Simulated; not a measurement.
# LaS (Fm-3m): band structure with PBEsol

Aim: the band structure of LaS with PBEsol.

Everything below comes from runs of the program. Logs are shortened: lines on timing, memory, paths and dates and some standing lists are left out, and cuts for length are marked.

### Step 1. Starting point

Symmetry: Fm-3m, No. 225, cubic system. The conventional cell has a = 5.854 Å, b = 5.854 Å, c = 5.854 Å, α = 90.00°, β = 90.00°, γ = 90.00°. Around La (site symmetry m-3m) lie 6 S at 2.93 Å. S (site symmetry m-3m) has 6 La at 2.93 Å as nearest neighbours.

### Step 2. Band structure, PBEsol, spin-orbit coupling, no magnetisation

Contents of input.yaml:

```yaml
crystal:
  lattice:
    - [0.0, 2.927, 2.927]
    - [2.927, 0.0, 2.927]
    - [2.927, 2.927, 0.0]
  atoms:
    - { symbol: La, position: [0.0, 0.0, 0.0] }
    - { symbol: S, position: [0.5, 0.5, 0.5] }
kpoints:
  mp_grid: { grid: [6, 6, 6] }
  band_path:
    path:
      - [0.0, 0.0, 0.0]
      - [0.5, 0.0, 0.5]
      - [0.5, 0.25, 0.75]
      - [0.375, 0.375, 0.75]
      - [0.0, 0.0, 0.0]
      - [0.5, 0.5, 0.5]
      - [0.625, 0.25, 0.625]
      - [0.5, 0.25, 0.75]
    npoints: 12
scf:
  occupations: { method: fermi_dirac, width: 0.05 }
hamiltonian:
  xc: pbesol
  pseudopotentials: { kind: all_electron, lapw: { basis_error: 0.001 } }
magnetization:
  noncollinear: true
  spin_orbit: true
output:
  forces: true
  stress: true
  eigenvalues: true
```

Potentials or basis: all-electron LAPW, relativistic spinors.

Started as:

```sh
> dft run input.yaml --threads 2 --pin off --max-ram 6144MiB --backend cpu --events-out ev --progress --plain --runs-dir out
```

Output:

```text
Warning: RAYON_NUM_THREADS=2 ignored (pool sized by the plan → 2); use --threads N
LAPW: plane waves up to 6.656 Å⁻¹, error target 1.0e-3 eV per atom; Dirac's equation on spinors; S in spheres of 1.349 Å, 14 of its electrons in bands; La in spheres of 1.578 Å, 29 of its electrons in bands (how accurate: hamiltonian.pseudopotentials.lapw.basis_error, Limitations)
Engine: dft, aarch64-unknown-linux-gnu
Pseudopotentials: kind: all_electron
Pseudopotential: La, LAPW, valence charge 29, lapw/all_electron/dirac/gaussian/La, Dirac's equation, gaussian nucleus
Pseudopotential: S, LAPW, valence charge 14, lapw/all_electron/dirac/gaussian/S, Dirac's equation, gaussian nucleus
Functional definition: PBEsol
  exchange = pbesol_x
  correlation = pbesol_c
non-collinear run that drives no moment, with spin-orbit: no starting moment large enough to seed its density (crystal.atoms[].spin), no starting occupations that ask for one, no magnetisation constraint and no magnetic field, so the semilocal B_xc is pinned to zero
Crystal: 2 atoms, lattice volume = 50.153 Å³
Basis set: ecut = 168.80824388175657 eV, 259 PW (Γ), exchange–correlation at level 2
Bands: 52, of which v1, the nominal top of the filled ones, is band 43 counted from 1 (42 counted from 0)
Symmetry: 48 space group operations + 48 with time reversal
Magnetic group: BNS 225.117 (UNI 1619), of the structure as read, at distance tolerance 3.7e-5 Å
k-points: 16 of 216
Non-local potential: La, projectors of the file, none
Non-local potential: S, projectors of the file, none
Initial density: superposition of atomic densities (chi_scale 0.1, normalization cell, long waves kept (reshape's long-wave potential 0.00 eV rms))
Initial wavefunctions: plane waves of lowest kinetic energy (no species holds an atomic orbital)
Functional: x = pbesol(κ = 0.804, μ = 0.12345679012345678), c = pbesol(β = 0.046)
iter 1 solved again at ethr=1.04e-3 eV; its pass at ethr=1.00e-1 eV (dr2=4.47e-1 eV) is discarded
SCF iter   1: F=—  HF=-241984.759396 eV  |F-HF|=—  |Δ(HF+E_count)|=         —  Δρ=2.07e-2  dr2=4.47e-1  dr2_m=0.00e0 (ungated)  ethr=1.04e-3  |M|=0.00e0 ∫|m|=0.00e0 μB  β_m=0.30  ⟨swp⟩=2.2  Hψ=5402  notcnv=0
preconditioner: auto → none  [insulator: Δε(μ)=0.464 eV  Ē_g=11.904 eV  σ=0.050 eV  W_gap=0.56  n_scr=14 (ndim 8)  ℏωp=20.3 eV  f_vac=0.000  D(μ)=1.05/eV (n_scr^D=8)  ε∞_Penn≈3.9]
SCF iter   2: F=—  HF=-241984.634191 eV  |F-HF|=—  |Δ(HF+E_count)|=   1.25e-1  Δρ=8.94e-3  dr2=7.54e-2  dr2_m=0.00e0 (ungated)  ethr=1.04e-3  |M|=0.00e0 ∫|m|=0.00e0 μB  β_m=0.38  ⟨swp⟩=2.0  Hψ=2833  notcnv=0
SCF iter   3: F=—  HF=-241984.618421 eV  |F-HF|=—  |Δ(HF+E_count)|=   1.58e-2  Δρ=3.64e-3  dr2=1.18e-2  dr2_m=0.00e0 (ungated)  ethr=1.75e-4  |M|=0.00e0 ∫|m|=0.00e0 μB  β_m=0.47  ⟨swp⟩=2.3  Hψ=2835  notcnv=0
iter 4 solved again at ethr=6.76e-7 eV; its pass at ethr=2.74e-5 eV (dr2=2.91e-4 eV) is discarded
SCF iter   4: F=—  HF=-241984.617432 eV  |F-HF|=—  |Δ(HF+E_count)|=         —  Δρ=6.76e-4  dr2=2.89e-4  dr2_m=0.00e0 (ungated)  ethr=6.76e-7  |M|=0.00e0 ∫|m|=0.00e0 μB  β_m=0.52  ⟨swp⟩=2.0  Hψ=4424  notcnv=0
the basis was enlarged: its passes take 3.7 MiB over the memory plan, 2 of 2 planned eigensolver slots
SCF iter   5: F=—  HF=-241984.617475 eV  |F-HF|=—  |Δ(HF+E_count)|=   4.32e-5  Δρ=7.42e-5  dr2=1.72e-6  dr2_m=0.00e0 (ungated)  ethr=6.73e-7  |M|=0.00e0 ∫|m|=0.00e0 μB  β_m=0.64  ⟨swp⟩=2.8  Hψ=2738  notcnv=0
SCF iter   6: F=—  HF=-241984.617477 eV  |F-HF|=—  |Δ(HF+E_count)|=   1.93e-6  Δρ=1.17e-5  dr2=5.03e-8  dr2_m=0.00e0 (ungated)  ethr=4.01e-9  |M|=0.00e0 ∫|m|=0.00e0 μB  β_m=0.80  ⟨swp⟩=3.0  Hψ=2833  notcnv=0
SCF iter   7: F=-241984.617477 eV  HF=-241984.617477 eV  |F-HF|=5.82e-11  |Δ(HF+E_count)|=   5.79e-8  Δρ=1.85e-6  dr2=2.41e-9  dr2_m=0.00e0 (ungated)  ethr=1.17e-10  |M|=0.00e0 ∫|m|=0.00e0 μB  ⟨swp⟩=3.0  Hψ=2838  notcnv=0
SCF 1 converged in 7 iterations: F = -241984.617477 eV  dr2 = 2.41e-9
NSCF: frozen V_eff on 85 k-points
SCF converged after 7 iterations
Magnetization: |M| = 0.0000 μB,  M = (+0.0000, +0.0000, +0.0000) μB
Absolute magnetization: 0.0000 μB (∫|m|)
  site 0: m = (+0.0000, +0.0000, +0.0000) μB, |m| = 0.0000 μB  (R = 1.58 Å)
  site 1: m = (+0.0000, +0.0000, +0.0000) μB, |m| = 0.0000 μB  (R = 1.35 Å)
Free energy (F): -241984.617477 eV
Harris-Foulkes:  -241984.617477 eV  (|F-HF|=5.82e-11)
Internal energy: -241984.609566 eV  (E = F + TS)
E sigma→0 (E₀):  -241984.613521 eV
Entropy (-TS):   -0.007911 eV (-3.956 meV/atom)
Fermi energy:    14.265872 eV
--- Per-component energies (eV) ---
  E_band       = -3578.483021
  E_kinetic    = 258201.162907
  E_xc         = -6147.826415
  E_electrostatic = -494037.946058  (all electrons and nuclei)
  E_smearing   = -0.007911  (= −TS)
  E_closure    = 0.000000  (closes the sum)
  E_atoms      = -241970.434156  (free atoms, spherical and without spin; not in F)
  Σ components = -241984.617477   (vs F -241984.617477, Δ=0.00e0)
  Basis errors (estimates in eV, not in F): energy 3.8e-4 per atom: plane waves 3.4e-4 (1.9e-4 summed), levels above the bands 6.4e-15, relativity 4.1e-8, radial functions 4.1e-5, core shells 1.5e-11; eigenvalues (radial functions only) 8.1e-7; not estimated: angular momenta, meshes, grids; target (lapw.basis_error) 1.0e-3; muffin-tin radii S 1.349 Å, La 1.578 Å
--- Forces (eV/Å), atoms counted from 1 ---
  atom   1  La     0.00000000     0.00000000    -0.00000000
  atom   2  S      0.00000000     0.00000000     0.00000000
  max |Σ_I F_I| component: 1.28e-23 eV/Å
--- Stress (GPa, compression-positive) ---
       -2.187273       0.000000      -0.000000
        0.000000      -2.187273      -0.000000
       -0.000000      -0.000000      -2.187273
  P = ⅓ Tr σ = -2.1873 GPa (-21.873 kbar)
--- Band table (eV; the first three rows and the last of 16) ---
  k-point 0: bands = ["-244.9423", "-244.9423", "-191.8270", "-191.8270", "-190.7163", "-190.7163", "-173.5728", "-173.5728", "-173.5728", "-173.5728", "-137.7225", "-137.7225", "-136.4636", "-136.4636", "-136.4636", "-136.4636", "-84.6453", "-84.6453", "-84.6453", "-84.6453", "-81.6736", "-81.6736", "-81.6733", "-81.6733", "-81.6733", "-81.6733", "-18.8166", "-18.8166", "-4.0702", "-4.0702", "-1.5922", "-1.5922", "-1.5922", "-1.5922", "0.3082", "0.3082", "10.8363", "10.8363", "10.9942", "10.9942", "10.9942", "10.9942", "14.3104", "14.3104", "14.3104", "14.3104", "14.3992", "14.3992", "15.3283", "15.3283", "15.3283", "15.3283"]
  k-point 1: bands = ["-244.9423", "-244.9423", "-191.8270", "-191.8270", "-190.7163", "-190.7163", "-173.5728", "-173.5728", "-173.5728", "-173.5728", "-137.7225", "-137.7225", "-136.4636", "-136.4636", "-136.4636", "-136.4636", "-84.6453", "-84.6453", "-84.6453", "-84.6453", "-81.6736", "-81.6736", "-81.6733", "-81.6733", "-81.6733", "-81.6733", "-18.7972", "-18.7972", "-4.1678", "-4.1678", "-1.9505", "-1.9505", "-1.6081", "-1.6081", "0.8161", "0.8161", "10.1036", "10.1036", "10.4150", "10.4150", "10.4787", "10.4787", "14.2798", "14.2798", "14.6952", "14.6952", "14.7420", "14.7420", "15.7436", "15.7436", "15.7692", "15.7692"]
  k-point 2: bands = ["-244.9423", "-244.9423", "-191.8270", "-191.8270", "-190.7163", "-190.7163", "-173.5728", "-173.5728", "-173.5728", "-173.5728", "-137.7225", "-137.7225", "-136.4636", "-136.4636", "-136.4636", "-136.4636", "-84.6453", "-84.6453", "-84.6453", "-84.6453", "-81.6736", "-81.6736", "-81.6733", "-81.6733", "-81.6733", "-81.6733", "-18.7581", "-18.7581", "-4.3822", "-4.3822", "-2.3744", "-2.3744", "-1.6392", "-1.6392", "1.5758", "1.5758", "8.9092", "8.9092", "9.7104", "9.7104", "9.7468", "9.7468", "14.7157", "14.7157", "15.4059", "15.4059", "15.4406", "15.4406", "15.9674", "15.9674", "16.0057", "16.0057"]
  k-point 15: bands = ["-244.9423", "-244.9423", "-191.8270", "-191.8270", "-190.7163", "-190.7163", "-173.5728", "-173.5728", "-173.5728", "-173.5728", "-137.7225", "-137.7225", "-136.4636", "-136.4636", "-136.4636", "-136.4636", "-84.6453", "-84.6453", "-84.6453", "-84.6453", "-81.6736", "-81.6736", "-81.6733", "-81.6733", "-81.6733", "-81.6733", "-18.7145", "-18.7145", "-4.4206", "-4.4206", "-2.2276", "-2.2276", "-2.0923", "-2.0923", "0.8777", "0.8777", "9.7733", "9.7733", "10.3785", "10.3785", "10.6097", "10.6097", "13.5692", "13.5692", "15.4241", "15.4241", "15.8124", "15.8124", "15.9881", "15.9881", "16.0494", "16.0494"]
```

It took 37 s on 2 threads of Arm Neoverse V1, shared host; peak memory 0.4 GiB.

What came out:

```
Free energy             : -241984.6175 eV
Pressure                : -2.2 GPa
Band gap along the path : none (metal or under the smearing width)
```

Levels at the corners of the path, in eV from the Fermi level:
```
point  band 42  band 43  band 44  band 45  band 46  band 47
    Γ    -3.27     0.04     0.04     0.04     0.04     0.13
    X    -3.26    -2.00    -2.00     1.52     1.52     1.54
    W    -3.71     0.34     0.34     0.36     0.36     1.55
    K    -3.81    -0.61    -0.61     1.33     1.33     1.45
    Γ    -3.27     0.04     0.04     0.04     0.04     0.13
    L    -4.81     1.01     1.01     1.37     1.37     1.40
    U    -3.81    -0.61    -0.61     1.33     1.33     1.45
    W    -3.71     0.34     0.34     0.36     0.36     1.55
```

Caveat: the k mesh is thin for a metal, which can move the energy by tens of meV per atom.
